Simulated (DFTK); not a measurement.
# BP in DFTK: convergence with cutoff

BP:

```xyz
2
Lattice="3.2526 0.0000 0.0000 1.5481 2.7870 0.0000 1.5936 0.9241 2.5773" Properties=species:S:1:pos:R:3 pbc="T T T"
P     4.7957    2.7833    1.9330
B     0.0000    0.0000    0.0000
```

The cell isn't the ideal one: cell strained at random.

```yaml
Program: DFTK 0.8.2
Task: convergence study
Functional: PBEsol
Potentials_or_basis: SG15 1.2 (PBE)
Cutoff: 327 eV
k_mesh: 4 × 4 × 4
Occupations: fermi-dirac, width 0.1 eV
Spin: collinear spin, ferromagnetic start
Starting_moments: "[0.5, 0.0] μB"
```

These are the settings of the first run; the series varies cutoff, with any setting tied to it.

Hardware: 1 thread of Intel(R) Xeon(R) Platinum 8488C (Sapphire Rapids), on a shared host.

Q: The values tried are 326.537 eV, 435.382 eV, 517.016 eV, 653.073 eV, 816.342 eV, 952.399 eV, 1142.88 eV, 1387.78 eV, loosest first. From which on does the largest force stay within 0.005 eV/Å of the tightest run that finished?

A: From 517.016 eV on.

```csv
cutoff,"energy less the tightest run, at zero smearing (meV/atom)",pressure (GPa),largest force (eV/Å),gap on the mesh (eV),SCF cycles
326.537 eV,172.87,-5.14,0.273,0.937,9
435.382 eV,40.74,-1.20,0.282,0.922,9
517.016 eV,19.14,-0.37,0.271,0.915,9
653.073 eV,5.69,0.04,0.273,0.912,9
816.342 eV,1.24,0.16,0.273,0.910,9
952.399 eV,0.38,0.20,0.272,0.909,9
1142.88 eV,0.08,0.21,0.272,0.909,9
1387.78 eV,0.00,0.22,0.272,0.909,9
```

Against the tightest run, the energy stays within 1 meV/atom from 952.399 eV on; the pressure stays within 0.1 GPa from 816.342 eV on; the gap on the mesh stays within 0.01 eV from 517.016 eV on. The tightest run that finished is the yardstick and may itself not be fully converged.

Caveat, for the tightest run too: the k mesh is coarse (spacing up to 0.61 Å⁻¹), so the values aren't converged; the potentials were made for another functional, which shifts forces and pressure.

Run times: 8 timed runs behind this took 14 s to 1.7 min of wall time each (median 30 s), on one thread of Intel Xeon Platinum 8488C (Sapphire Rapids). Launch command: `julia --threads=1 run.jl`. The machines were shared, so the times are rough.
